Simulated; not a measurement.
A plane-wave DFT run (scalar-relativistic PAW potentials unless the input names others): input and command.

```yaml
crystal:
  lattice:
    - [4.2223528011, 0.0, 0.0]
    - [0.0, 4.2223528011, 0.0]
    - [0.0, 0.0, 3.884564577]
  atoms:
    - { symbol: Cu, position: [0.25, 0.25, 0.25], spin: 2.0 }
    - { symbol: Cu, position: [0.25, 0.75, 0.75] }
    - { symbol: Cu, position: [0.75, 0.75, 0.25] }
    - { symbol: Cu, position: [0.75, 0.25, 0.75] }
    - { symbol: O, position: [0.0, 0.0, 0.0] }
    - { symbol: O, position: [0.5, 0.5, 0.5] }
basis:
  ecutwfc: 420
kpoints:
  mp_grid: { grid: [8, 8, 8] }
hamiltonian:
  xc: pbesol
scf:
  occupations: { method: gaussian, width: 0.05 }
  max_iter: 75
output:
  forces: true
  eigenvalues: true
  stress: true
```

```bash
dft run input.yaml --threads 2 --pin off --max-ram 5120MiB --backend cpu --events-out ev --progress --plain --runs-dir out
```

Problem. What is wrong with this input?

Solution. The program refuses it, because of a moment without spin polarisation (crystal.atoms[0].spin: not typed → 2.0). Without that key it is accepted.

Abridged log:
```
Error: inconsistent input (magnetization.spin_polarized): false but per-atom `spin:`, `per_species`, `initial_magnetization`, `magnetic_field`, or `spin_locking` is set
```